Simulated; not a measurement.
These are results of DFT PBE, scalar-relativistic, plane waves, PAW, not measurements. Settings: cutoff 420 eV, Γ-centred meshes spaced at most about 0.3 Å⁻¹, and about 0.25 Å⁻¹ or finer for metals (2π included), Gaussian smearing. Spin is collinear in cells that carry moments; the others ran without spin or lost their moments.

Temperature and zero-point effects are left out.

Two relaxed structures of MoBr₂:

A. (no moments)

```
CELL_PARAMETERS angstrom
2.91820 -1.68463 0.00000
2.91820 1.68463 0.00000
-0.11552 0.00000 7.79756
ATOMIC_POSITIONS crystal
Mo 0.00000 0.00000 0.00000
Br 0.33781 0.33781 0.22697
Br 0.66219 0.66219 0.77303
```

B. (opposed moments near 1.1 μB on the magnetic atoms; signs in the order of the file + − 0 0 0 0)

```
CELL_PARAMETERS angstrom
3.30269 -1.68938 0.00000
3.30269 1.68938 0.00000
-0.80891 0.00000 14.87385
ATOMIC_POSITIONS crystal
Mo 0.00000 0.00000 0.00000
Mo 0.00000 0.00000 0.50000
Br 0.32924 0.32924 0.10871
Br 0.67076 0.67076 0.39129
Br 0.32924 0.32924 0.60871
Br 0.67076 0.67076 0.89129
```

Task: Which magnetic state is lower, and by how much?

Result: A is lower, by 44 meV/atom. The two are one arrangement of atoms in two magnetic states, so this is the energy between those states, with the strain that each brings. A has space group C2/m (No. 12), 25.6 Å³/atom and no gap on its mesh; B has space group C2/m (No. 12), 27.7 Å³/atom and no gap. In A, Mo has 6 Br at 2.63 Å; Br is surrounded by 3 Mo at 2.63 Å. In B, around Mo lie 6 Br at 2.64 Å; Br is surrounded by 3 Mo at 2.64 Å. Both come from invented guesses. The lowest form computed isn't among them: it has space group Cmce (No. 64), 33.6 Å³/atom, is reached from a Materials Project cell and lies 0.60 eV/atom below the best shown.

No dispersion correction is applied, so the spacing and binding between layers, chains or molecules are poorly described (C2/m at 25.6 Å³/atom, C2/m at 27.7 Å³/atom), and this can change margins and order among such cells. The magnetic state reached may not be the lowest.
